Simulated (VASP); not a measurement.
Wanted: the native input for a VASP 6.6.1 run.

- Task: relaxation of cell and atoms
- Functional: PBE
- Dispersion: D3(BJ)
- Potentials or basis: VASP PAW PBE potentials, release 64 (Cu, Cl)
- Cutoff: 600 eV
- k mesh: 9 × 9 × 4
- Occupations: gaussian, width 0.03 eV
- Spin: no spin polarisation
- Further INCAR settings: ALGO = Normal; EDIFF = 1e-06; IBRION = 2; EDIFFG = -0.01; NSW = 90; ISIF = 3

The structure of CuCl lies in POSCAR:

```
CuCl
1.0
    3.9100000000      0.0000000000      0.0000000000
   -1.9550000000      3.3861593288      0.0000000000
    0.0000000000      0.0000000000      6.4200000000
Cu Cl
2 2
Direct
    0.3333333333      0.6666666667      0.0000000000
    0.6666666667      0.3333333333      0.5000000000
    0.3333333333      0.6666666667      0.3850000000
    0.6666666667      0.3333333333      0.8850000000
```

One way to write it, as run:

INCAR

```
SYSTEM = CuCl
PREC     = Accurate       ! precision mode
ENCUT    = 600            ! plane-wave cutoff, eV
EDIFF    = 1E-6           ! SCF threshold, eV
ISMEAR   = 0              ! smearing method
SIGMA    = 0.03           ! smearing width, eV
LREAL    = .False.        ! projectors in reciprocal space
LASPH    = .True.         ! aspherical terms in the spheres
NELM     = 80             ! most SCF steps
ALGO     = Normal         ! electronic algorithm
ISIF     = 3              ! what is computed and relaxed
LWAVE    = .False.        ! write WAVECAR
LCHARG   = .False.        ! write CHGCAR
GGA      = PE             ! functional
IVDW     = 12             ! dispersion correction
IBRION   = 2              ! ionic algorithm
NSW      = 90             ! ionic steps
EDIFFG   = -0.01          ! ionic threshold
```

KPOINTS

```
Automatic mesh
0
Gamma
  9 9 4
  0 0 0
```

Potentials or basis: VASP PAW PBE potentials, release 64 (Cu, Cl).

The run is started by

```sh
$ cat potpaw_PBE.64/Cu/POTCAR potpaw_PBE.64/Cl/POTCAR > POTCAR
$ mpirun -np 1 vasp_std > vasp.out
```

Results of the run:

* Relaxed volume: 19.05 Å³/atom
* Relaxed cell: a = 3.747 Å, b = 3.747 Å, c = 6.269 Å, α = 90.00°, β = 90.00°, γ = 120.00°
* Space group after relaxing (to 0.05 Å): P6_3mc (No. 186)
* Energy gained by relaxing: 37.1 meV/atom
* Ionic steps: 24
* Pressure after relaxing: 0.0 GPa
* Largest force after relaxing: 0.005 eV/Å
* Band gap on the k mesh: 0.66 eV, direct
* Dispersion energy per atom: -0.292 eV

Caveat: the volume moved by -10 % from the deposited cell, more than functionals usually miss.

It took 12 min on 1 thread of Intel(R) Xeon(R) Platinum 8559C (Emerald Rapids), with other jobs on the host, peak memory 0.28 GiB.
